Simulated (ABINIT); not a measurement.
A run of ABINIT 10.8.3 (patched build) is set up as follows.

run.abi

```
# Pseudopotentials
pp_dirpath "./"
pseudos "Sn.upf, Ti.upf"

# Structure
acell 4.653 4.653 5.7 Angstrom
rprim
     1.0000000000     0.0000000000     0.0000000000
    -0.5000000000     0.8660254038     0.0000000000
     0.0000000000     0.0000000000     1.0000000000
ntypat 2
znucl 50 22
natom 6
typat 1 1 2 2 2 2
xred
     0.6666666667     0.3333333333     0.7500000000
     0.3333333333     0.6666666667     0.2500000000
     0.0000000000     0.0000000000     0.5000000000
     0.0000000000     0.0000000000     0.0000000000
     0.6666666667     0.3333333333     0.2500000000
     0.3333333333     0.6666666667     0.7500000000

# Plane-wave basis
ecut 38.0

# k points
kptopt 1
ngkpt 5 5 4
nshiftk 1
shiftk 0.0 0.0 0.0

# Exchange and correlation
ixc 7

# Bands and occupations
nband 56
occopt 3
tsmear 0.00183747

# SCF cycle
nstep 100
tolvrs 1.0e-10

# Output
iomode 3
prtwf 0
prtden 0
prteig 0
prtebands 0
enunit 1
```

Potentials or basis: PseudoDojo NC SR LDA v0.4 stringent.

Launch:

```console
$ mpirun --bind-to none -np 4 abinit run.abi > log 2>&1
```

Task: Predict the pressure.

Result: -11.2 GPa.

Task: Estimate the band gap on the k mesh.

Result: None (metal or under the smearing width).

Stress tensor (GPa, compression positive):
```
 -9.04   0.00   0.00
  0.00  -9.04   0.00
  0.00   0.00 -15.56
```

Timing: the LDA single point behind this (6 atoms in its input) took 2.6 min of wall time on 4 MPI ranks of Arm Neoverse V2. The host was shared, so the time is rough.
